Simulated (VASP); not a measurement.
BaNaH6Ir:

```
Ir Ba Na H
1.0
     5.54732    0.00000    0.00000
     2.77366    4.80412    0.00000
     2.77366    1.60137    4.52937
Ir Ba Na H
1 1 1 6
Direct
  0.00000 0.00000 0.00000
  0.25000 0.25000 0.25000
  0.75000 0.75000 0.75000
  0.78497 0.21503 0.78497
  0.78497 0.78497 0.21503
  0.21503 0.78497 0.78497
  0.21503 0.78497 0.21503
  0.21503 0.21503 0.78497
  0.78497 0.21503 0.21503
```

The cell comes from a database or a generator and needn't be the stable form of this composition.

- Program: VASP 6.6.1
- Task: relaxation of cell and atoms
- Functional: PBEsol
- Potentials or basis: VASP PAW PBE potentials, release 64 (Ir, Ba_sv, Na_pv, H)
- Cutoff: 600 eV
- k mesh: 6 × 6 × 6
- Occupations: gaussian, width 0.01 eV
- Spin: no spin polarisation

At the start: pressure -1.7 GPa; volume 13.41 Å³/atom.

Task: Where does the relaxation end?

Result: Over 5 steps the energy falls by 2.5 meV/atom and the volume is 12.87 Å³/atom (-4.0 %); space group F-43m (No. 216, to 0.05 Å).

The path:
| step | energy change (eV) | largest force (eV/Å) | pressure (GPa) | volume (Å³) |
| --- | --- | --- | --- | --- |
| 1 | 0.0000 | 0.0837 | -1.73 | 120.71 |
| 2 | -0.0139 | 0.1415 | -0.10 | 118.20 |
| 3 | -0.0139 | 0.1280 | -0.21 | 118.35 |
| 4 | -0.0183 | 0.0924 | -0.15 | 117.64 |
| 5 | -0.0229 | 0.0046 | 0.03 | 115.85 |

Final structure:
```xyz
9
Lattice="5.4718 0.0000 0.0000 2.7359 4.7387 0.0000 2.7359 1.5796 4.4677" Properties=species:S:1:pos:R:3 pbc="T T T"
Ir    0.0000    0.0000    0.0000
Ba    2.7359    1.5796    1.1169
Na    8.2077    4.7387    3.3508
H     7.0203    2.2652    3.4982
H     7.0203    4.0532    0.9695
H     5.4718    4.9472    3.4982
H     3.9234    4.0532    0.9695
H     3.9234    2.2652    3.4982
H     5.4718    1.3711    0.9695
```

Caveat: the PAW data sets were made with another functional, which shifts forces and pressure a little.

The PBEsol cell relaxation behind this (9 atoms in its input) needed 2.8 min of wall time on one MPI rank of Intel Xeon Platinum 8488C (Sapphire Rapids). The host was shared, so the time is rough.
